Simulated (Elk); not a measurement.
An Elk run on YTl with settings drawn from a wide range, so not all are converged; totals and levels move with the basis, and no second program has checked them. Computed with Elk 11.2.3 with local patches, DFT, PBE, all-electron APW+lo, Dirac cores, scalar-relativistic bands. Elk's input is in atomic units.

Command: `OMP_NUM_THREADS=1 elk` The run took about 21 s on 1 thread of a shared machine.

```
tasks
  0
  110
  115
  10
  21

xctype
  20

rgkmax
  6

gmaxvr
  12

lmaxapw
  10

lmaxo
  8

lmaxi
  4

nrmtscf
  1.5

nempty
  8

epspot
  1e-05

epsengy
  1e-05

maxscl
  100

swidth
  0.0005

stype
  3

lradstp
  4

mixtype
  3

hmaxvr
  6

nxlo
  1

tforce
  .false.

sppath
  './'

avec
  7.13863532323 0.00000000000 0.00000000000
  0.00000000000 7.13863532323 0.00000000000
  0.00000000000 0.00000000000 7.13863532323

atoms
  2
  'Y.in'
  1
  0.500000000000 0.500000000000 0.500000000000   0.000 0.000 0.000
  'Tl.in'
  1
  0.000000000000 0.000000000000 0.000000000000   0.000 0.000 0.000

ngridk
  6 6 6

wplot
  120 100 1
  -0.55 0.3

plot1d
  8 30
  0.0000000000 0.0000000000 0.0000000000
  0.0000000000 0.5000000000 0.0000000000
  0.5000000000 0.5000000000 0.0000000000
  0.0000000000 0.0000000000 0.0000000000
  0.5000000000 0.5000000000 0.5000000000
  0.0000000000 0.5000000000 0.0000000000
  0.5000000000 0.5000000000 0.5000000000
  0.5000000000 0.5000000000 0.0000000000
```

Muffin-tin radii in the species files: Tl 2.66, Y 2.47 bohr.

The cell is the one relaxed in the Materials Project (mp-11575), not relaxed further here; entries there can be hypothetical.

Spin–orbit coupling is left out, though it moves levels of the heavy atoms by tenths of an eV or more.

What does the run give?

It converged; total energy -23674.2496 Ha, charge error 0.0001 e; sphere charges Y1 36.49, Tl2 79.43 e; gap none; Y1 core levels 1s 16855.6, 2s 2305.3, 2p1/2 2103.9, 2p3/2 2027.2, 3s 363.9, 3p1/2 289.9, 3p3/2 277.9, 3d3/2 147.6, 3d5/2 145.4 eV below the Fermi level; 16 SCF iterations.
